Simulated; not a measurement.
Level of theory: DFT PBE, scalar-relativistic, plane waves, PAW. All cells share a 420 eV cutoff and Γ-centred k meshes spaced about 0.3 Å⁻¹ or finer (0.25 for metals, 2π included). No spin polarisation.

All energies are static (0 K, no zero-point motion).

Two relaxed structures of BaGe:

A.

Space group P6_3/mmc (No. 194). a = 4.598 Å, b = 4.598 Å, c = 17.848 Å, α = 90.00°, β = 90.00°, γ = 120.00°
| atom | site | symmetry | x | y | z |
| --- | --- | --- | --- | --- | --- |
| Ba | 4f | 3m. | 0.3333 | 0.6667 | 0.6237 |
| Ge | 2c | -6m2 | 0.3333 | 0.6667 | 0.2500 |
| Ge | 2b | -6m2 | 0.0000 | 0.0000 | 0.2500 |

B.

Space group Cmcm (No. 63). a = 5.080 Å, b = 12.164 Å, c = 4.344 Å, α = 90.00°, β = 90.00°, γ = 90.00°
| atom | site | symmetry | x | y | z |
| --- | --- | --- | --- | --- | --- |
| Ba | 4c | m2m | 0.0000 | 0.1365 | 0.2500 |
| Ge | 4c | m2m | 0.0000 | 0.4355 | 0.2500 |

Question: Which is lower in energy, and by how much?

Answer: B is lower, by 207 meV/atom. A has space group P6_3/mmc (No. 194), 40.9 Å³/atom and no gap on its mesh; B has the CrB type, space group Cmcm (No. 63), 33.6 Å³/atom and no gap. Counting Ge atoms around Ba (those within 1.25 times the shortest such distance or 1.15 times the sum of covalent radii, 1.27 where that leaves under three), A has Ba 6 and B has Ba 7. The denser one is the lower, and pressure would at first widen the difference. In A, Ba is surrounded by 6 Ge at 3.48 Å; Ge on its first site has 3 Ge at 2.65 Å and 6 Ba at 3.48 Å; around Ge on its second site lie 3 Ge at 2.65 Å and 6 Ba at 3.48 Å. In B, Ba is surrounded by 7 Ge at 3.45–3.64 Å, 2 Ba at 3.97 Å and 6 Ba at 4.33–4.34 Å; around Ge lie 2 Ge at 2.68 Å and 7 Ba at 3.45–3.64 Å. Both come from trial cells of a structure search. B has the structure into which a cell as deposited in COD relaxes.

With atoms moved at random, B came back. A had no clear such test and can be a saddle point.

Wall-clock times, where recorded: PBE cell relaxation (4 runs, 4 to 8 atoms), 36 to 66 s each on one thread; PBE phonon run, 4.2 min on 3 threads. They ran on AMD EPYC 9R45 (Zen 5). Launch command of the longest: `dft run input.yaml --threads 3 --pin off --max-ram 7680MiB --backend cpu --events-out ev --progress --plain --runs-dir out`. The times give a sense of scale, and aren't a controlled comparison. The hosts were shared, and the program was a development build.
